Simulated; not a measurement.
## NiTe2 (Melonite): the effect of fixed moment

Crystal: NiTe2 (Melonite).

```xyz
3
Lattice="3.8610 0.0000 0.0000 -1.9305 3.3437 0.0000 0.0000 0.0000 5.2970" Properties=species:S:1:pos:R:3 pbc="T T T"
Te    1.9305    1.1146    3.9727
Te    0.0000    2.2291    1.3242
Ni    0.0000    0.0000    0.0000
```

Alike in all runs:

| Item | Value |
| --- | --- |
| Program | unnamed code |
| Task | single point |
| Functional | PBE |
| Potentials or basis | built-in PAW |
| Cutoff | 420 eV (not typed: the program's choice for these potentials) |
| k mesh | 7 × 7 × 4 |
| Occupations | fermi-dirac, width 0.05 eV |

Problem. One run gave: energy over the lowest run 171.3 meV/atom; pressure 2.7 GPa; largest force 0.26 eV/Å. Which fixed moment did it use?
A. 1.5
B. 2
C. 0.5
D. 0
E. 1

Solution. A.

```tsv
fixed moment	spin	starting moments	energy over the lowest run (meV/atom)	pressure (GPa)	largest force (eV/Å)
0	collinear spin, program default start	-	0.0	0.9	0.08
0.2	collinear spin, ferromagnetic start	[0.0, 0.0, 0.2] μB	4.8	0.9	0.04
0.5	collinear spin, ferromagnetic start	[0.0, 0.0, 0.5] μB	23.2	1.1	0.02
0.8	collinear spin, ferromagnetic start	[0.0, 0.0, 0.8] μB	54.1	1.4	0.09
1	collinear spin, ferromagnetic start	[0.0, 0.0, 1.0] μB	81.4	1.7	0.13
1.2	collinear spin, ferromagnetic start	[0.0, 0.0, 1.2] μB	113.4	2.1	0.16
1.5	collinear spin, ferromagnetic start	[0.0, 0.0, 1.5] μB	171.3	2.7	0.26
2	collinear spin, ferromagnetic start	[0.0, 0.0, 2.0] μB	306.8	4.3	0.50
```

Caveats: the total moment is fixed, so each spin has its own Fermi level; the thresholds are loose for stress; a cell with one magnetic atom can't hold antiferromagnetic order, which such compounds often take (some runs).

Timing: 8 timed runs behind this (PBE single point; inputs of 3 atoms) needed 2.5 to 6.4 s of wall time each (median 5.2 s), on 2 threads of Arm Neoverse V2. Launch command: `dft run input.yaml --threads 2 --pin off --max-ram 5632MiB --backend cpu --events-out ev --progress --plain --runs-dir out`. The hosts were shared, so the times are rough. The program was a development build.
